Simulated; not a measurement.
A 4-atom cell of HBr started from a crystallographic database with hydrogen sites as listed, relaxed with r2SCAN+rVV10: it is orthorhombic, Cmc2_1 (No. 36); a = 6.113 Å, b = 5.226 Å, c = 5.383 Å in the conventional setting, 21.49 Å³ an atom. H has 1 Br at 1.45 Å; Br has 1 H at 1.45 Å. One-shot G0W0@r2SCAN in a plane-wave code on a 4×4×2 mesh (contour deformation, no spin-orbit coupling), from an r2SCAN gap of 5.240 eV over the mesh points (the G0W0 gap is direct on the mesh); the number N of bands summed and the screening cutoff rise together. No spin polarisation and no zero-point or thermal motion.

| N | cutoff (eV) | 1000/N | G0W0 gap (eV) |
| --- | --- | --- | --- |
| 147 | 80 | 6.803 | 7.375 |
| 331 | 140 | 3.021 | 7.543 |

Problem. Lay a straight line in 1000/N through these rows.

Solution. The slope is -0.0444 eV per unit of 1000/N and the intercept 7.677 eV.

Problem. Predict the gap at N = 602 (210 eV).

Solution. 7.677 + (-0.0444) × 1.661 = 7.603 eV; the run gives 7.609 eV, +0.006 eV from the line.

Problem. With that run's result added, what limit do the last two rows suggest?

Solution. Their slope is (7.609 − 7.543)/(1.661 − 3.021) = -0.0485, which meets 1/N = 0 at 7.69 eV, against 7.677 eV from the first line. The two lines nearly agree; the k mesh isn't extrapolated.

The runs are scalar-relativistic, without spin-orbit coupling.

Time and hardware: 3 timed runs behind this (inputs of 4 atoms) took 35 s to 11 min of wall time each, on 2 threads of Arm Neoverse V1. Launch command: `dft run input.yaml --threads 2 --pin off --max-ram 3686MiB --backend cpu --events-out ev --progress --plain --runs-dir out`. The hosts were shared, so the times are rough. The program was a development build.
